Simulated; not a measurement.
**LuAu across functionals**

```
CELL_PARAMETERS angstrom
3.49665 0.00000 0.00000
0.00000 3.49665 0.00000
0.00000 0.00000 3.49665
ATOMIC_POSITIONS crystal
Lu 0.50000 0.50000 0.50000
Au 0.00000 0.00000 0.00000
```

Atoms are numbered in the order listed.

The cell is the one relaxed in the Materials Project (mp-11249), not relaxed further here; entries there can be hypothetical.

Spin–orbit coupling is left out, though it moves levels of the heavy atoms by tenths of an eV or more.

One fixed cell is solved with several functionals by LAPW (all electrons), scalar-relativistically. A positive pressure means that the functional wants a larger cell.

The runs use a Γ-centred 12×12×12 k mesh, Fermi–Dirac smearing of 0.05 eV, basis error target 0.5 meV/atom, no spin polarisation.

One of the runs gave P (GPa) = 3.17, lowest level at Γ above −25 eV, from the valence-band top or, without a gap, the Fermi level (eV) = -8.43. Which setting was it?
A. r²SCAN
B. PBE
C. LDA
D. PBEsol

B. The full set:
```
setting  P (GPa)  lowest level at Γ above −25 eV, from the valence-band top or, without a gap, the Fermi level (eV)
    PBE     3.17                                                                                              -8.43
    LDA    -5.44                                                                                              -8.44
 PBEsol    -1.85                                                                                              -8.44
 r²SCAN     0.49                                                                                              -8.80
```

Time and hardware: 4 timed runs behind this (inputs of 2 atoms) took 63 to 82 s of wall time each, on one thread of Arm Neoverse V1 (where recorded). Launch command of the longest: `dft run input.yaml --threads 1 --pin off --max-ram 2048MiB --backend cpu --events-out ev --progress --plain --runs-dir out`. Some hosts were shared, so the times are rough. The program was a development build.
